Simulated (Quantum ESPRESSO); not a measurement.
**TiPbO3: phonons with WC**

Crystal: TiPbO3.

```
CELL_PARAMETERS angstrom
3.96905 0.00000 0.00000
0.00000 3.96905 0.00000
0.00000 0.00000 3.96905
ATOMIC_POSITIONS crystal
Pb 0.00000 0.00000 0.00000
Ti 0.50000 0.50000 0.50000
O 0.00000 0.50000 0.50000
O 0.50000 0.50000 0.00000
O 0.50000 0.00000 0.50000
```

Measurements of this composition are mostly on another form, of space group No. 99.

* Program: Quantum ESPRESSO 7.5
* Task: phonons
* Functional: WC
* Potentials or basis: PseudoDojo 0.4.1 SR PBE standard
* Cutoff: 1143 eV
* Density cutoff: 4572 eV
* k mesh: 6 × 6 × 6, shifted
* Occupations: fermi-dirac, width 0.05 eV
* Spin: no spin polarisation
* Mixing beta: 0.5
* Most SCF iterations: 120
* SCF threshold: 1e-09 Ry

| Quantity | Value |
| --- | --- |
| Pressure after relaxing | -6.5 GPa |
| Electronic dielectric tensor (diagonal) | 8.52 |
| Born charges (mean of the diagonal) | Pb +3.85; Ti +7.18; O -3.67 e |
| Highest phonon frequency at Γ, LO-TO splitting left out | 453 cm⁻¹ |
| Most unstable mode | 188i cm⁻¹ |

Levels at points of the mesh, in eV from the valence-band top:
| k point | band 20 | band 21 | band 22 | band 23 | band 24 | band 25 |
| --- | --- | --- | --- | --- | --- | --- |
| (0.08, 0.08, 0.08) | -0.84 | -0.84 | -0.78 | 2.24 | 2.26 | 2.26 |

Phonon frequencies in cm⁻¹ (negative: imaginary):
| q point | frequencies |
| --- | --- |
| (0.000, 0.000, 0.000) | -188 -188 -188 -10 -10 -10 77 77 77 225 225 225 453 453 453 |

Electronic dielectric tensor:
```
8.52 0.00 0.00
0.00 8.52 0.00
0.00 0.00 8.52
```

Born effective charge tensors (e):
atom 1, Pb
```
3.85 0.00 0.00
0.00 3.85 0.00
0.00 0.00 3.85
```
atom 2, Ti
```
7.18 0.00 0.00
0.00 7.18 0.00
0.00 0.00 7.18
```
atom 3, O
```
-5.91  0.00  0.00
 0.00 -2.56  0.00
 0.00  0.00 -2.56
```
atom 4, O
```
-2.56  0.00  0.00
 0.00 -2.56  0.00
 0.00  0.00 -5.91
```
atom 5, O
```
-2.56  0.00  0.00
 0.00 -5.91  0.00
 0.00  0.00 -2.56
```

Optical modes at Γ, degenerate ones joined, polar ones without the macroscopic field:
```csv
cm⁻¹,components,symmetry,active in,"IR intensity, summed ((D/Å)²/amu)"
188i,3,T1u,IR,265.01
78,3,T1u,IR,2.81
225,3,T2u,silent,0.00
453,3,T1u,IR,19.45
```

Zone-centre frequencies without and with the macroscopic field along z (cm⁻¹):
|  | optical modes in rising order |
| --- | --- |
| without | 188i 188i 188i 78 78 78 225 225 225 453 453 453 |
| with the field | 188i 188i 75 78 78 225 225 225 413 453 453 619 |

Run time: 23 min on 1 thread of Arm Neoverse V2 (shared host), peak memory 0.11 GiB.

Caveat: the potentials were made for another functional, which shifts forces and pressure; some modes are imaginary; the cell is more than 3 GPa from zero pressure, which shifts response properties. The run has no spin-orbit coupling, so splittings on Pb are missing.
